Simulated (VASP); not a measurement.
Set up this calculation in VASP 6.6.1, as the native input.

```yaml
Task: single point
Functional: PBE
Potentials_or_basis: VASP PAW PBE potentials, release 64 (As, Al)
Cutoff: 520 eV
k_mesh: 8 × 8 × 4
Occupations: fermi-dirac, width 0.05 eV
Spin: no spin polarisation
Further_INCAR_settings: ALGO = Normal; EDIFF = 1e-07; NBANDS = 16
```

The structure of AlAs lies in POSCAR:

```
AlAs
1.0
    4.0023940520      0.0000000000      0.0000000000
   -2.0011970260      3.4661749250      0.0000000000
    0.0000000000      0.0000000000      6.5778050000
As Al
2 2
Direct
    0.6716520000      0.3393250000      0.8677550000
    0.3276500000      0.6701420000      0.3758920000
    0.6624270000      0.3238320000      0.5073750000
    0.3301090000      0.6585800000      0.0003930000
```

The cell comes from a database or a generator and needn't be the stable form of this composition.

The cell isn't the ideal one: atoms moved at random, drawn with an rms of 0.05 Å.

One way to write it, as run:

INCAR

```
SYSTEM = AlAs
PREC = Accurate ; ENCUT = 520
EDIFF = 1E-7 ; ISMEAR = -1
SIGMA = 0.05 ; LREAL = .False.
LASPH = .True. ; NELM = 80
ALGO = Normal ; ISIF = 2
LWAVE = .False. ; LCHARG = .False.
GGA = PE ; NBANDS = 16
```

KPOINTS

```
regular mesh
0
Gamma
  8 8 4
  0 0 0
```

Potentials or basis: VASP PAW PBE potentials, release 64 (As, Al).

Launch:

```sh
$ cat potpaw_PBE.64/As/POTCAR potpaw_PBE.64/Al/POTCAR > POTCAR
$ mpirun -np 1 vasp_std > vasp.out
```

It gave:

| Property | Result |
| --- | --- |
| Pressure | 2.5 GPa |
| Largest force | 0.975 eV/Å |
| Band gap on the k mesh | 1.65 eV, indirect (least direct gap 1.72 eV) |

Run time: 88 s on 1 thread of AMD EPYC 9R45 (Zen 5), with other jobs on the host, peak memory 0.28 GiB.
